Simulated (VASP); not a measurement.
# CdO2 (P-3m1) in VASP: further runs

Aim: see how the results for CdO2 move with the level of theory and the settings. Levels: PBE, PBEsol. Tasks: single point, equation of state.

Program: VASP 6.6.1. These are calculated values, not measurements. Logs are shortened: lines on timing, memory, paths and dates and some standing lists are left out, and cuts for length are marked.

## 1. The crystal as given

The structure is trigonal, space group P-3m1 (No. 164). The conventional cell has a = 3.476 Å, b = 3.476 Å, c = 4.148 Å, α = 90.00°, β = 90.00°, γ = 120.00°. Around Cd (site symmetry -3m) lie 6 O at 2.25 Å. Around O (site symmetry 3m) lie 3 Cd at 2.25 Å.

The cell comes from a database or a generator and needn't be the stable form of this composition.

## 2. Single point, PBE

Contents of INCAR:

```
SYSTEM = CdO2
PREC     = Accurate       ! precision mode
ENCUT    = 520            ! plane-wave cutoff, eV
EDIFF    = 1E-7           ! SCF threshold, eV
ISMEAR   = -1             ! smearing method
SIGMA    = 0.05           ! smearing width, eV
LREAL    = .False.        ! projectors in reciprocal space
LASPH    = .True.         ! aspherical terms in the spheres
NELM     = 100            ! most SCF steps
ALGO     = Normal         ! electronic algorithm
ISIF     = 2              ! what is computed and relaxed
LWAVE    = .False.        ! write WAVECAR
LCHARG   = .True.         ! write CHGCAR
GGA      = PE             ! functional
LELF     = .True.         ! ELF
LVHAR    = .True.       
NBANDS   = 19             ! bands
```

Contents of KPOINTS:

```
regular mesh
0
Gamma
  9 9 7
  0 0 0
```

Contents of POSCAR:

```
CdO2
1.0
    3.4762295762      0.0000000000      0.0000000000
   -1.7381147881      3.0105031223      0.0000000000
    0.0000000000      0.0000000000      4.1480760000
Cd O
1 2
Direct
    0.0000000000      0.0000000000      0.0000000000
    0.3333333333      0.6666666667      0.2442190000
    0.6666666667      0.3333333333      0.7557810000
```

Potentials or basis: VASP PAW PBE potentials, release 64 (Cd, O).

The run is started by

```sh
$ cat potpaw_PBE.64/Cd/POTCAR potpaw_PBE.64/O/POTCAR > POTCAR
$ mpirun -np 1 vasp_std > vasp.out
```

OUTCAR:

```text
SYSTEM = CdO2
   PREC = Accurate
   ENCUT = 520
   EDIFF = 1E-7
   ISMEAR = -1
   LREAL = .False.
   LASPH = .True.
   NELM = 100
   ISIF = 2
   GGA = PE

 ion  position               nearest neighbor table
   1  0.000  0.000  0.000-   2 2.25   3 2.25   2 2.25   3 2.25   3 2.25   2 2.25
   2  0.333  0.667  0.244-   1 2.25   1 2.25   1 2.25
   3  0.667  0.333  0.756-   1 2.25   1 2.25   1 2.25

  LATTYP: Found a hexagonal cell.
 ALAT       =     3.4762295762
 C/A-ratio  =     1.1932687152

  Lattice vectors:

 A1 = (   3.4762295762,   0.0000000000,   0.0000000000)
 A2 = (  -1.7381147881,   3.0105031223,   0.0000000000)
 A3 = (   0.0000000000,   0.0000000000,   4.1480760000)

Analysis of symmetry for initial positions (statically):
=====================================================================
 Subroutine PRICEL returns:
 Original cell was already a primitive cell.

 Routine SETGRP: Setting up the symmetry group for a
 hexagonal supercell.

 Subroutine GETGRP returns: Found 12 space group operations
 (whereof 12 operations were pure point group operations)
 out of a pool of 24 trial point group operations.

The static configuration has the point symmetry D_3d.

Analysis of symmetry for dynamics (positions and initial velocities):
=====================================================================
 Subroutine PRICEL returns:
 Original cell was already a primitive cell.

 Routine SETGRP: Setting up the symmetry group for a
 hexagonal supercell.

 Subroutine GETGRP returns: Found 12 space group operations
 (whereof 12 operations were pure point group operations)
 out of a pool of 24 trial point group operations.

The dynamic configuration has the point symmetry D_3d.

 Subroutine INISYM returns: Found 12 space group operations
 (whereof 12 operations are pure point group operations),
 and found     1 'primitive' translations

----------------------------------------------------------------------------------------

                                     Primitive cell

  volume of cell :      43.4104

  direct lattice vectors                    reciprocal lattice vectors
     3.476229576  0.000000000  0.000000000     0.287667997  0.166085196  0.000000000
    -1.738114788  3.010503122  0.000000000     0.000000000  0.332170391  0.000000000
     0.000000000  0.000000000  4.148076000     0.000000000  0.000000000  0.241075622

  length of vectors
     3.476229576  3.476229576  4.148076000     0.332170391  0.332170391  0.241075622

  position of ions in fractional coordinates (direct lattice)
     0.000000000  0.000000000  0.000000000
     0.333333333  0.666666667  0.244219000
     0.666666667  0.333333333  0.755781000

  ion indices of the primitive-cell ions
   primitive index   ion index
                 1           1
                 2           2
                 3           3

----------------------------------------------------------------------------------------

 KPOINTS: regular mesh

Automatic generation of k-mesh.
 Grid dimensions read from file:
 generate k-points for:    9    9    7

 Generating k-lattice:

  Cartesian coordinates                     Fractional coordinates (reciprocal lattice)
     0.031963111  0.018453911  0.000000000     0.111111111  0.000000000  0.000000000
     0.000000000  0.036907821  0.000000000     0.000000000  0.111111111  0.000000000
     0.000000000  0.000000000  0.034439375     0.000000000  0.000000000  0.142857143

  Length of vectors
     0.036907821  0.036907821  0.034439375

  Shift w.r.t. Gamma in fractional coordinates (k-lattice)
     0.000000000  0.000000000  0.000000000

 Subroutine IBZKPT returns following result:
 ===========================================

 Found     69 irreducible k-points:

 Following reciprocal coordinates:
            Coordinates               Weight
  0.000000  0.000000  0.000000      1.000000
  0.111111 -0.000000  0.000000      6.000000
  0.222222  0.000000  0.000000      6.000000
  0.333333  0.000000  0.000000      6.000000
  0.444444  0.000000  0.000000      6.000000
  0.111111  0.111111  0.000000      6.000000
[... 16 lines left out ...]
  0.222222  0.111111  0.142857     12.000000
 -0.111111  0.333333  0.142857     12.000000
 [... further k-points ...]
   k-points           NKPTS =     69   k-points in BZ     NKDIM =     69   number of bands    NBANDS=     19
   number of dos      NEDOS =    301   number of ions     NIONS =      3
   total plane-waves  NPLWV =  25088
   dimension x,y,z NGX =    28 NGY =   28 NGZ =   32
   dimension x,y,z NGXF=    56 NGYF=   56 NGZF=   64
   ions per type =               1   2
   NGX,Y,Z   is equivalent  to a cutoff of  13.39, 13.39, 12.82 a.u.
   NGXF,Y,Z  is equivalent  to a cutoff of  26.78, 26.78, 25.65 a.u.
 SYSTEM =  CdO2
   PREC   = accura    normal or accurate (medium, high low for compatibility)
   ISTART =      0    job   : 0-new  1-cont  2-samecut
   ICHARG =      2    charge: 1-file 2-atom 10-const
   ISPIN  =      1    spin polarized calculation?
   LNONCOLLINEAR =      F non collinear calculations
   LSORBIT =      F    spin-orbit coupling
   LASPH  =      T    aspherical Exc in radial PAW
   ENCUT  =  520.0 eV  38.22 Ry    6.18 a.u.   6.46  6.46  7.71*2*pi/ulx,y,z
   NELM   =    100;   NELMIN=  2; NELMDL= -5     # of ELM steps
   EDIFF  = 0.1E-06   stopping-criterion for ELM
   LREAL  =      F    real-space projection
   EDIFFG = 0.1E-05   stopping-criterion for IOM
   NSW    =      0    number of steps for IOM
   IBRION =     -1    ionic relax: 0-MD 1-quasi-New 2-CG
   NFREE  =      0    steps in history (QN), initial steepest desc. (CG)
   ISIF   =      2    stress and relaxation
   ISYM   =      2    0-nonsym 1-usesym 2-fastsym
   POTIM  = 0.5000    time-step for ionic-motion
   TEBEG  =    0.0;   TEEND  =   0.0 temperature during run
   PSTRESS=    0.0 pullay stress
   NELECT =      24.0000    total number of electrons
   NUPDOWN=      -1.0000    fix difference up-down
   EMIN   =  10.00;   EMAX   =-10.00  energy-range for DOS
   EFERMI =   0.00;   METHOD = LEGACY
   ISMEAR =    -1;   SIGMA  =   0.05  broadening in eV -4-tet -1-fermi 0-gaus
   EFERMI_NEDOS =   21; number of points for ismear=-14 and -15
   IALGO  =     38    algorithm
   IMIX   =      4    mixing-type and parameters
     AMIX     =   0.40;   BMIX     =  1.00
     AMIX_MAG =   1.60;   BMIX_MAG =  1.00
  volume/ion in A,a.u.               =      14.47        97.65
  Fermi-wavevector in a.u.,A,eV,Ry     =   1.343632  2.539097 24.563255  1.805348
  Thomas-Fermi vector in A             =   2.471691
   LORBIT       =      0    0 simple, 1 ext, 2 COOP (PROOUT), +10 PAW based schemes
   GGA     = PE    functional components
   LHFCALC =     F    Hartree Fock is set to
   AEXX    =    0.0000 exact exchange contribution
   IVDW    =     0    specifies the selected vdW correction
   LEPSILON=     F    determine dielectric tensor
   LRPA    =     F    only Hartree local field effects (RPA)
 non-spin polarized calculation
  energy-cutoff  :      520.00
  volume of cell :       43.41
 maximum number of plane-waves:      1197
 NGX is ok and might be reduce to    28
   NGX = 13   NGY = 13   NGZ = 15

 number of electron      23.9999993 magnetization

 Free energy of the ion-electron system (eV)
  ---------------------------------------------------
  ext. energy  EPLUGINS =         0.00000000
  ---------------------------------------------------
  free energy    TOTEN  =       -10.38299485 eV

  energy without entropy =      -10.34231541  energy(sigma->0) =      -10.36265513

 E-fermi :  -0.5448     XC(G=0): -10.1365

 val. band max:       -0.5490093849   @ k =   0.3333   0.0000   0.4286
 cond. band min:      -0.5445621854   @ k =   0.1111  -0.0000   0.0000
 fundamental gap:      0.0044471995
 Fermi energy:        -0.5448193365

 k-point     1 :       0.0000    0.0000    0.0000
  band No.  band energies     occupation
      1     -17.7085      2.00000
      2     -16.3059      2.00000
      3      -7.7930      2.00000
      4      -7.7930      2.00000
      5      -7.4407      2.00000
      6      -6.8489      2.00000
[... 11 lines left out ...]
     18      14.1592      0.00000
     19      17.9060      0.00000

 k-point     2 :       0.1111   -0.0000    0.0000
  band No.  band energies     occupation
      1     -17.6420      2.00000
      2     -16.3522      2.00000
      3      -7.7326      2.00000
      4      -7.6797      2.00000
      5      -7.3848      2.00000
      6      -6.8770      2.00000
[... 11 lines left out ...]
     18      14.0920      0.00000
     19      17.0952      0.00000

 k-point     3 :       0.2222    0.0000    0.0000
  band No.  band energies     occupation
      1     -17.4631      2.00000
      2     -16.4720      2.00000
      3      -7.5861      2.00000
      4      -7.4289      2.00000
      5      -7.2188      2.00000
      6      -6.9313      2.00000
[... 11 lines left out ...]
     18      13.8796      0.00000
     19      15.3021      0.00000

 k-point     4 :       0.3333    0.0000    0.0000
  band No.  band energies     occupation
      1     -17.2274      2.00000
      2     -16.6262      2.00000
      3      -7.4548      2.00000
      4      -7.3396      2.00000
      5      -6.9983      2.00000
      6      -6.8195      2.00000
[... 407 lines left out ...]
     18      14.0545      0.00000
     19      16.2606      0.00000

 k-point    23 :       0.2222    0.1111    0.1429
  band No.  band energies     occupation
      1     -17.2721      2.00000
      2     -16.6094      2.00000
      3      -7.4790      2.00000
      4      -7.2734      2.00000
      5      -7.1253      2.00000
      6      -6.8920      2.00000
[... 11 lines left out ...]
     18      14.1478      0.00000
     19      15.6206      0.00000

 k-point    24 :      -0.1111    0.3333    0.1429
  band No.  band energies     occupation
      1     -17.2866      2.00000
      2     -16.5900      2.00000
      3      -7.4926      2.00000
      4      -7.3445      2.00000
      5      -7.0615      2.00000
      6      -6.9337      2.00000
[... 11 lines left out ...]
     18      14.2368      0.00000
     19      15.7272      0.00000

 [... further k-points ...]

------------------------ aborting loop because EDIFF is reached ----------------------------------------

  FORCE on cell =-STRESS in cart. coord.  units (eV):
  Direction    XX          YY          ZZ          XY          YZ          ZX
  --------------------------------------------------------------------------------------
  -------------------------------------------------------------------------------------
  Total       -1.0423218     -1.0423218     -1.2618620      0.0000000      0.0000000      0.0000000
  in kB      -38.4696435    -38.4696435    -46.5723555      0.0000000      0.0000000      0.0000000
  external PRESSURE =     -41.1705475 kB  Pullay stress =       0.0000000 kB

 VOLUME and BASIS-vectors are now :
 -----------------------------------------------------------------------------
  energy-cutoff  :      520.00
  volume of cell :       43.41
      direct lattice vectors                 reciprocal lattice vectors
     3.476229576  0.000000000  0.000000000     0.287667997  0.166085196  0.000000000
    -1.738114788  3.010503122  0.000000000     0.000000000  0.332170391  0.000000000
     0.000000000  0.000000000  4.148076000     0.000000000  0.000000000  0.241075622

 POSITION                                       TOTAL-FORCE (eV/Angst)
 -----------------------------------------------------------------------------------
      0.00000      0.00000      0.00000        -0.000000      0.000000      0.000000
     -0.00000      2.00700      1.01304        -0.000000      0.000000      0.021680
      1.73811      1.00350      3.13504         0.000000     -0.000000     -0.021680
 -----------------------------------------------------------------------------------
    total drift:                                0.000000     -0.000000      0.000000

  FREE ENERGIE OF THE ION-ELECTRON SYSTEM (eV)
  ---------------------------------------------------
  free  energy   TOTEN  =       -10.3829948522 eV

  energy  without entropy=      -10.3423154077  energy(sigma->0) =      -10.36265513
```

Run time: 31 s. Hardware: 1 thread of AMD EPYC 9R45 (Zen 5), shared host; peak memory 0.17 GiB.

Results:

* Free energy: -10.3830 eV
* Pressure: -4.1 GPa
* Largest force: 0.022 eV/Å
* Band gap on the k mesh: none (metal or under the smearing width)

Forces on the atoms (eV/Å):
```
Cd   0.000  0.000  0.000
O    0.000  0.000  0.022
O    0.000  0.000 -0.022
```

Stress tensor (GPa, compression positive):
```
-3.85  0.00  0.00
 0.00 -3.85  0.00
 0.00  0.00 -4.66
```

## 3. Single point, PBE (atoms moved at random, drawn with an rms of 0.05 Å)

Contents of INCAR:

```
PREC = Accurate
ENCUT = 520
EDIFF = 1E-7
ISMEAR = -1
SIGMA = 0.05
LREAL = False
LASPH = True
NELM = 80
ALGO = Normal
ISIF = 2
LWAVE = False
LCHARG = False
GGA = PE
NBANDS = 19
```

Contents of KPOINTS:

```
Automatic mesh
0
Gamma
  9 9 7
```

Contents of POSCAR:

```
CdO2
1.0
    3.4762295762      0.0000000000      0.0000000000
   -1.7381147881      3.0105031223      0.0000000000
    0.0000000000      0.0000000000      4.1480760000
Cd O
1 2
Direct
   -0.0055000000      0.0047190000     -0.0075420000
    0.3413590000      0.6652910000      0.2429060000
    0.6802470000      0.3416310000      0.7421090000
```

Potentials or basis: VASP PAW PBE potentials, release 64 (Cd, O).

The run is started by

```sh
$ cat potpaw_PBE.64/Cd/POTCAR potpaw_PBE.64/O/POTCAR > POTCAR
$ mpirun -np 1 vasp_std > vasp.out
```

It took 2 min on 1 thread of AMD EPYC 9R45 (Zen 5), shared host; peak memory 0.31 GiB.

It converged, with:

| Item | Value |
| --- | --- |
| Free energy | -10.3649 eV |
| Pressure | -4.9 GPa |
| Largest force | 0.552 eV/Å |
| Band gap on the k mesh | none (metal or under the smearing width) |

Forces in eV/Å, atoms in the order of the input:
```
Cd   0.550 -0.039  0.002
O   -0.272  0.012 -0.070
O   -0.279  0.027  0.068
```

Stress tensor (GPa, compression positive):
```
-4.47  0.00  0.03
 0.00 -4.64  0.03
 0.03  0.03 -5.68
```

Levels at points of the mesh, in eV from the Fermi level:
```
           k point  band 8  band 9  band 10  band 11  band 12  band 13  band 14  band 15  band 16  band 17
(0.00, 0.00, 0.00)   -2.21   -0.90    -0.82    -0.15    -0.07     0.10     3.27     8.58    13.66    13.81
```

## 4. Equation of state, PBE, 13.60 Å³/atom (volume scaled by 0.94)

Contents of INCAR:

```
SYSTEM = CdO2
PREC     = Accurate       ! precision mode
ENCUT    = 520            ! plane-wave cutoff, eV
EDIFF    = 1E-7           ! SCF threshold, eV
ISMEAR   = -1             ! smearing method
SIGMA    = 0.05           ! smearing width, eV
LREAL    = .False.        ! projectors in reciprocal space
LASPH    = .True.         ! aspherical terms in the spheres
NELM     = 60             ! most SCF steps
ALGO     = Normal         ! electronic algorithm
ISIF     = 2              ! what is computed and relaxed
LWAVE    = .False.        ! write WAVECAR
LCHARG   = .False.        ! write CHGCAR
GGA      = PE             ! functional
NBANDS   = 19             ! bands
```

Contents of KPOINTS:

```
Automatic mesh
0
Gamma
  9 9 7
  0 0 0
```

Contents of POSCAR:

```
CdO2
1.0
    3.4052662036      0.0000000000      0.0000000000
   -1.7026331018      2.9490470388      0.0000000000
    0.0000000000      0.0000000000      4.0633976275
Cd O
1 2
Direct
    0.0000000000      0.0000000000      0.0000000000
    0.3333333333      0.6666666667      0.2442190000
    0.6666666667      0.3333333333      0.7557810000
```

The run is started by

```sh
$ cat potpaw_PBE.64/Cd/POTCAR potpaw_PBE.64/O/POTCAR > POTCAR
$ mpirun -np 1 vasp_std > vasp.out
```

Wall time 32 s (1 thread of AMD EPYC 9R45 (Zen 5), shared host); peak memory 0.16 GiB.

It converged, with:

```yaml
Free_energy: -10.4053 eV
Pressure: 1.4 GPa
Largest_force: 0.388 eV/Å
Band_gap_on_the_k_mesh: none (metal or under the smearing width)
```

## 5. Equation of state, PBE, 13.89 Å³/atom (volume scaled by 0.96)

Contents of INCAR:

```
SYSTEM = CdO2
PREC = Accurate
ENCUT = 520
EDIFF = 1E-7
ISMEAR = -1
SIGMA = 0.05
LREAL = .False.
LASPH = .True.
NELM = 100
ALGO = Normal
ISIF = 2
LWAVE = .False.
LCHARG = .False.
GGA = PE
NBANDS = 19
```

Contents of KPOINTS:

```
regular mesh
0
Gamma
  9 9 7
  0 0 0
```

Contents of POSCAR:

```
CdO2
1.0
    3.4292477416      0.0000000000      0.0000000000
   -1.7146238708      2.9698156600      0.0000000000
    0.0000000000      0.0000000000      4.0920140466
Cd O
1 2
Direct
    0.0000000000      0.0000000000      0.0000000000
    0.3333333333      0.6666666667      0.2442190000
    0.6666666667      0.3333333333      0.7557810000
```

The run is started by

```sh
$ cat potpaw_PBE.64/Cd/POTCAR potpaw_PBE.64/O/POTCAR > POTCAR
$ mpirun -np 1 vasp_std > vasp.out
```

It took 32 s on 1 thread of AMD EPYC 9R45 (Zen 5), shared host; peak memory 0.16 GiB.

Results (log left out):

```yaml
Free_energy: -10.4081 eV
Pressure: -0.7 GPa
Largest_force: 0.256 eV/Å
Band_gap_on_the_k_mesh: none (metal or under the smearing width)
```

## 6. Equation of state, PBE, 14.18 Å³/atom (volume scaled by 0.98)

INCAR is that of step 5.

KPOINTS is that of step 5.

Contents of POSCAR:

```
CdO2
1.0
    3.4528984734      0.0000000000      0.0000000000
   -1.7264492367      2.9902977946      0.0000000000
    0.0000000000      0.0000000000      4.1202357249
Cd O
1 2
Direct
    0.0000000000      0.0000000000      0.0000000000
    0.3333333333      0.6666666667      0.2442190000
    0.6666666667      0.3333333333      0.7557810000
```

Potentials or basis: VASP PAW PBE potentials, release 64 (Cd, O).

The run is started by

```sh
$ cat potpaw_PBE.64/Cd/POTCAR potpaw_PBE.64/O/POTCAR > POTCAR
$ mpirun -np 1 vasp_std > vasp.out
```

Run time: 30 s. Hardware: 1 thread of AMD EPYC 9R45 (Zen 5), shared host; peak memory 0.17 GiB.

Results (log left out):

```yaml
Free_energy: -10.4002 eV
Pressure: -2.5 GPa
Largest_force: 0.135 eV/Å
Band_gap_on_the_k_mesh: none (metal or under the smearing width)
```

## 7. Equation of state, PBE, 14.76 Å³/atom (volume scaled by 1.02)

Contents of INCAR:

```
  PREC = Accurate
  ENCUT = 520
  EDIFF = 1E-7
  ISMEAR = -1
  SIGMA = 0.05
  LREAL = False
  LASPH = True
  NELM = 100
  ALGO = Normal
  ISIF = 2
  LWAVE = False
  LCHARG = False
  GGA = PE
  NBANDS = 19
```

Contents of KPOINTS:

```
Automatic mesh
0
Gamma
  9 9 7
```

Contents of POSCAR:

```
CdO2
1.0
    3.4992516350      0.0000000000      0.0000000000
   -1.7496258175      3.0304408101      0.0000000000
    0.0000000000      0.0000000000      4.1755475026
Cd O
1 2
Direct
    0.0000000000      0.0000000000      0.0000000000
    0.3333333333      0.6666666667      0.2442190000
    0.6666666667      0.3333333333      0.7557810000
```

The run is started by

```sh
$ cat potpaw_PBE.64/Cd/POTCAR potpaw_PBE.64/O/POTCAR > POTCAR
$ mpirun -np 1 vasp_std > vasp.out
```

Wall time 30 s (1 thread of AMD EPYC 9R45 (Zen 5), shared host); peak memory 0.17 GiB.

It converged, with:

```
Free energy            : -10.3576 eV
Pressure               : -5.5 GPa
Largest force          : 0.083 eV/Å
Band gap on the k mesh : none (metal or under the smearing width)
```

[end of part 1 of 2]
